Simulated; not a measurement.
# LaTe (Fm-3m): further runs

The runs below take LaTe through band structure, with LDA+U, PBEsol.

Program: an electronic-structure code. These are calculated values, not measurements. Logs are shortened: lines on timing, memory, paths and dates and some standing lists are left out, and cuts for length are marked.

## 1. Starting point

The structure is cubic, space group Fm-3m (No. 225). Conventional cell: a = 6.436 Å, b = 6.436 Å, c = 6.436 Å, α = 90.00°, β = 90.00°, γ = 90.00°. Around La (site symmetry m-3m) lie 6 Te at 3.22 Å. Te (site symmetry m-3m) has 6 La at 3.22 Å as nearest neighbours.

## 2. Band structure, LDA+U

File input.yaml:

```yaml
crystal:
  lattice:
    - [0.0, 3.218, 3.218]
    - [3.218, 0.0, 3.218]
    - [3.218, 3.218, 0.0]
  atoms:
    - { symbol: La, position: [0.0, 0.0, 0.0] }
    - { symbol: Te, position: [0.5, 0.5, 0.5] }
hamiltonian:
  xc: lda
  pseudopotentials: { kind: paw }
  hubbard: { sites: [{ species: La, l: f, u_eff: 5.0 }] }
kpoints:
  mp_grid: { grid: [7, 7, 7] }
  band_path:
    path:
      - [[0.0, 0.0, 0.0], [0.5, 0.0, 0.5], [0.5, 0.25, 0.75], [0.375, 0.375, 0.75], [0.0, 0.0, 0.0], [0.5, 0.5, 0.5], [0.625, 0.25, 0.625], [0.5, 0.25, 0.75], [0.5, 0.5, 0.5], [0.375, 0.375, 0.75]]
      - [[0.625, 0.25, 0.625], [0.5, 0.0, 0.5]]
    npoints: 14
scf:
  occupations: { method: fermi_dirac, width: 0.05 }
  n_extra_bands: 6
output:
  forces: true
  stress: true
  eigenvalues: true
  fatbands: false
```

Potentials or basis: built-in PAW.

Launch:

```sh
$ dft run input.yaml --threads 2 --pin off --max-ram 5632MiB --backend cpu --events-out ev --progress --plain --runs-dir out
```

Log:

```text
Warning: RAYON_NUM_THREADS=2 ignored (pool sized by the plan → 2); use --threads N
La: projections on atomic orbitals take those of the free atom [Kr 4d10] 4f0 5s2 5p6 5d1 6s2, of charge +0.00 (hamiltonian.pseudopotentials.projection_atoms); the dataset's partial waves leave at most 1.9e-5 of an orbital's norm unspanned inside its sphere
Te: projections on atomic orbitals take those of the free atom [Kr] 4d10 5s2 5p4, of charge +0.00 (hamiltonian.pseudopotentials.projection_atoms); the dataset's partial waves leave at most 7.8e-6 of an orbital's norm unspanned inside its sphere
scf.n_extra_bands = 6 over 14 filled bands (N_el = 27.0): the run solves 20 bands
Engine: dft, aarch64-unknown-linux-gnu
Pseudopotentials: kind: paw
Pseudopotential: La, paw, valence charge 11, recommended cutoff 420 eV (normal), La.paw
Pseudopotential: Te, paw, valence charge 16, recommended cutoff 420 eV (normal), Te.paw
Functional definition: SPW92
  exchange = slater_x
  correlation = pw_c
Crystal: 2 atoms, lattice volume = 66.648 Å³
Basis set: ecut = 420 eV, 1291 PW (Γ)
Bands: 20, of which v1, the nominal top of the filled ones, is band 14 counted from 1 (13 counted from 0)
Symmetry: 48 space group operations
Space group: Fm-3m (ITA 225), of the structure as read, at distance tolerance 4.1e-5 Å
k-points: 20 of 343
Non-local potential: La, projectors of the file, l = 0: 3, l = 1: 2, l = 2: 2, l = 3: 3
Non-local potential: Te, projectors of the file, l = 0: 2, l = 1: 2, l = 2: 2, l = 3: 2
PAW form: soft (Blöchl's): semilocal exchange-correlation on the pseudo side does not see the compensation charge
PAW frozen core: La, regenerated for the run's functional, and the local potential with it (the file was generated under x = pbe(κ = 0.804, μ = 0.2195149727645171), c = pbe(β = 0.06672455060314922))
PAW frozen core: Te, regenerated for the run's functional, and the local potential with it (the file was generated under x = pbe(κ = 0.804, μ = 0.2195149727645171), c = pbe(β = 0.06672455060314922))
PAW one-centre angular grid: La, 590 points (default); XC on 64 Gauss nodes
PAW one-centre angular grid: Te, 590 points (default); XC on 64 Gauss nodes
Initial density: superposition of atomic densities (chi_scale 0.1, normalization cell, long waves kept (reshape's long-wave potential 0.00 eV rms))
Initial wavefunctions: pseudopotential atomic-orbital guess
Functional: x = slater, c = lda
SCF iter   1: F=—  HF=-12906.685969 eV  |F-HF|=—  |Δ(HF+E_count)|=         —  Δρ=3.17e-2  dr2=1.31e0  ethr=3.10e-3  ⟨swp⟩=6.0  Hψ=1816  notcnv=0
preconditioner: auto → none  [insulator: Δε(μ)=0.112 eV  Ē_g=6.606 eV  σ=0.050 eV  W_gap=0.50  n_scr=14 (ndim 8)  ℏωp=13.6 eV  f_vac=0.000  D(μ)=1.37/eV (n_scr^D=8)  ε∞_Penn≈5.3]
SCF iter   2: F=—  HF=-12906.253130 eV  |F-HF|=—  |Δ(HF+E_count)|=   4.33e-1  Δρ=1.13e-2  dr2=1.53e-1  ethr=3.10e-3  ⟨swp⟩=3.1  Hψ=1039  notcnv=0  defer=18
SCF iter   3: F=—  HF=-12906.200194 eV  |F-HF|=—  |Δ(HF+E_count)|=   5.29e-2  Δρ=5.40e-3  dr2=1.31e-2  ethr=5.67e-4  ⟨swp⟩=4.4  Hψ=808  notcnv=0  defer=18
SCF iter   4: F=—  HF=-12906.196364 eV  |F-HF|=—  |Δ(HF+E_count)|=   3.83e-3  Δρ=4.27e-4  dr2=2.47e-4  ethr=4.84e-5  ⟨swp⟩=2.9  Hψ=696  notcnv=0  defer=17
SCF iter   5: F=—  HF=-12906.196300 eV  |F-HF|=—  |Δ(HF+E_count)|=   6.36e-5  Δρ=7.24e-5  dr2=7.39e-6  ethr=9.15e-7  ⟨swp⟩=2.5  Hψ=668  notcnv=0  defer=17
SCF iter   6: F=—  HF=-12906.196296 eV  |F-HF|=—  |Δ(HF+E_count)|=   3.54e-6  Δρ=1.31e-5  dr2=9.42e-8  ethr=3.70e-10  ⟨swp⟩=8.6  Hψ=2534  notcnv=0
SCF iter   7: F=-12906.196296 eV  HF=-12906.196297 eV  |F-HF|=9.71e-9  |Δ(HF+E_count)|=   4.24e-8  Δρ=2.92e-6  dr2=1.11e-8  ethr=3.49e-10  ⟨swp⟩=3.3  Hψ=1526  notcnv=0
SCF 1 converged in 7 iterations: F = -12906.196296 eV  dr2 = 1.11e-8
NSCF: frozen V_eff on 142 k-points
SCF converged after 7 iterations
Free energy (F): -12906.196296 eV
Harris-Foulkes:  -12906.196297 eV  (|F-HF|=9.71e-9)
Internal energy: -12906.185940 eV  (E = F + TS)
E sigma→0 (E₀):  -12906.191118 eV
Entropy (-TS):   -0.010356 eV (-5.178 meV/atom)
Fermi energy:    11.465240 eV
--- Per-component energies (eV) ---
  E_band       = -286.732643
  E_kinetic    = 375.569939
  E_local      = -1640.298443  (includes V_loc(G=0)·N_el)
  E_nonlocal   = -207.272148
  E_hartree    = 944.353414
  E_xc         = -263.628486
  E_vxc        = -254.146771  (∫ρ·V_xc dr)
  E_hubbard    = 0.208683  (on-site DFT+U / exact-exchange correction)
  E_vhub       = 0.207146  (the Hubbard potential's part of the band-sum identity)
  E_paw        = -9753.380134  (= ΣΔE_a)
  E_vpaw       = -449.500073  (= ΣTr[D̂ρ^β])
  E_aug_tail   = -0.000202  (compensation charges beyond the density's cutoff)
  E_ewald      = -2362.739939
  E_core_change = 1.001378  (= ΣΔE_core)
  E_smearing   = -0.010356  (= −TS)
  E_closure    = 0.000000  (closes the sum)
  Σ components = -12906.196296   (vs F -12906.196296, Δ=0.00e0)
--- Forces (eV/Å), atoms counted from 1 ---
  atom   1  La    -0.00000000    -0.00000000    -0.00000000
  atom   2  Te     0.00000000     0.00000000     0.00000000
  max |Σ_I F_I| component: 2.51e-29 eV/Å
--- Stress (GPa, compression-positive) ---
       -1.786937       0.000000       0.000000
       -0.000000      -1.786937       0.000000
       -0.000000       0.000000      -1.786937
  P = ⅓ Tr σ = -1.7869 GPa (-17.869 kbar)
--- Band table (eV; the first three rows and the last of 20) ---
  k-point 0: bands = ["-25.9991", "-25.9991", "-25.9752", "-25.9752", "-25.9752", "-22.5623", "-6.0822", "-6.0822", "-6.0822", "-1.0935", "9.1765", "9.1765", "9.1765", "11.1763", "11.1763", "11.1763", "11.8332", "11.8332", "12.7344", "14.0680"]
  k-point 1: bands = ["-25.9992", "-25.9992", "-25.9752", "-25.9751", "-25.9751", "-22.5583", "-6.1766", "-6.0844", "-6.0844", "-0.8960", "8.2614", "8.6258", "8.6258", "11.3850", "11.4674", "11.4674", "12.6420", "12.6420", "13.6556", "14.1991"]
  k-point 2: bands = ["-25.9992", "-25.9992", "-25.9750", "-25.9748", "-25.9748", "-22.5494", "-6.3716", "-6.0890", "-6.0890", "-0.4441", "6.9556", "7.8670", "7.8670", "11.8074", "12.1892", "12.1892", "13.9279", "13.9279", "14.3652", "14.4032"]
  k-point 19: bands = ["-26.0017", "-25.9990", "-25.9749", "-25.9747", "-25.9742", "-22.5305", "-6.3145", "-6.2889", "-6.1833", "-0.4388", "7.1748", "7.7307", "7.8148", "11.6662", "12.5453", "13.7686", "13.9797", "14.0192", "14.3110", "14.3911"]
Occupation matrices written to <dir>
```

It took 3.8 s on 2 threads of Arm Neoverse V2, shared host; peak memory 0.44 GiB.

Results:

- Free energy: -12906.1963 eV
- Pressure: -1.8 GPa
- Band gap on the k mesh: none (metal or under the smearing width)

Levels at the corners of the path, in eV from the Fermi level:
```
point  band 11  band 12  band 13  band 14  band 15  band 16  band 17  band 18
    Γ    -2.29    -2.29    -2.29    -0.29    -0.29    -0.29     0.37     0.37
    X    -3.83    -2.79    -2.79    -1.85     1.35     2.69     2.75     2.75
    W    -4.18    -3.68    -3.68     0.60     0.60     2.14     2.43     2.76
    K    -4.14    -3.80    -3.49    -0.49     2.05     2.11     2.47     2.61
    Γ    -2.29    -2.29    -2.29    -0.29    -0.29    -0.29     0.37     0.37
    L    -5.44    -4.08    -4.08     1.71     1.85     1.85     2.07     2.67
    U    -4.14    -3.80    -3.49    -0.49     2.05     2.11     2.47     2.61
    W    -4.18    -3.68    -3.68     0.60     0.60     2.14     2.43     2.76
    L    -5.44    -4.08    -4.08     1.71     1.85     1.85     2.07     2.67
    K    -4.14    -3.80    -3.49    -0.49     2.05     2.11     2.47     2.61
    U    -4.14    -3.80    -3.49    -0.49     2.05     2.11     2.47     2.61
    X    -3.83    -2.79    -2.79    -1.85     1.35     2.69     2.75     2.75
```

Eigenvalues of the final occupation matrices:
```tsv
site	spin	trace	eigenvalues
site 1	1	0.04	0.00 0.00 0.00 0.00 0.01 0.01 0.01
```

Caveat: the magnetic or orbital state may not be the lowest; spin-orbit coupling is left out, which moves the levels of the heavy elements; U without spin polarisation on a metal has little footing; the PAW data sets come from PBE, with cores solved anew for the run's functional, which leaves a small shift of forces and pressure; the U is typed as a test and isn't derived for this compound.

## 3. Band structure, LDA+U

Changes to input.yaml since step 2:

```diff
@@ -11,3 +11,3 @@
   pseudopotentials: { kind: paw }
-  hubbard: { sites: [{ species: La, l: f, u_eff: 5.0 }] }
+  hubbard: { sites: [{ species: La, l: f, u_eff: 6.0 }] }
 kpoints:
```

Potentials or basis: built-in PAW.

Launch:

```sh
$ dft run input.yaml --threads 2 --pin off --max-ram 5632MiB --backend cpu --events-out ev --progress --plain --runs-dir out
```

Run time: 3.7 s. Hardware: 2 threads of Arm Neoverse V2, shared host; peak memory 0.44 GiB.

Results (log left out):

```yaml
Free_energy: -12906.1580 eV
Pressure: -1.6 GPa
Band_gap_on_the_k_mesh: none (metal or under the smearing width)
```

Levels at the corners of the path, in eV from the Fermi level:
```
point  band 10  band 11  band 12  band 13  band 14  band 15  band 16  band 17  band 18  band 19
    Γ   -12.56    -2.27    -2.27    -2.27    -0.30    -0.30    -0.30     0.35     0.35     1.26
    X   -12.22    -3.84    -2.79    -2.79    -1.86     1.34     2.68     2.73     2.73     3.14
    W   -11.94    -4.18    -3.69    -3.69     0.63     0.63     2.16     2.51     2.74     3.25
    K   -11.95    -4.14    -3.80    -3.49    -0.49     2.08     2.20     2.56     2.78     3.32
    Γ   -12.56    -2.27    -2.27    -2.27    -0.30    -0.30    -0.30     0.35     0.35     1.26
    L   -11.47    -5.45    -4.09    -4.09     1.83     1.83     1.84     2.06     3.10     3.10
    U   -11.95    -4.14    -3.80    -3.49    -0.49     2.08     2.20     2.56     2.78     3.32
    W   -11.94    -4.18    -3.69    -3.69     0.63     0.63     2.16     2.51     2.74     3.25
    L   -11.47    -5.45    -4.09    -4.09     1.83     1.83     1.84     2.06     3.10     3.10
    K   -11.95    -4.14    -3.80    -3.49    -0.49     2.08     2.20     2.56     2.78     3.32
    U   -11.95    -4.14    -3.80    -3.49    -0.49     2.08     2.20     2.56     2.78     3.32
    X   -12.22    -3.84    -2.79    -2.79    -1.86     1.34     2.68     2.73     2.73     3.14
```

Eigenvalues of the final occupation matrices:
```
  site  spin  trace                         eigenvalues
site 1     1   0.04  0.00 0.00 0.00 0.00 0.01 0.01 0.01
```

Caveat: the magnetic or orbital state may not be the lowest; spin-orbit coupling is left out, which moves the levels of the heavy elements; U without spin polarisation on a metal has little footing; the PAW data sets come from PBE, with cores solved anew for the run's functional, which leaves a small shift of forces and pressure; the U is typed as a test and isn't derived for this compound.

[end of part 1 of 2]
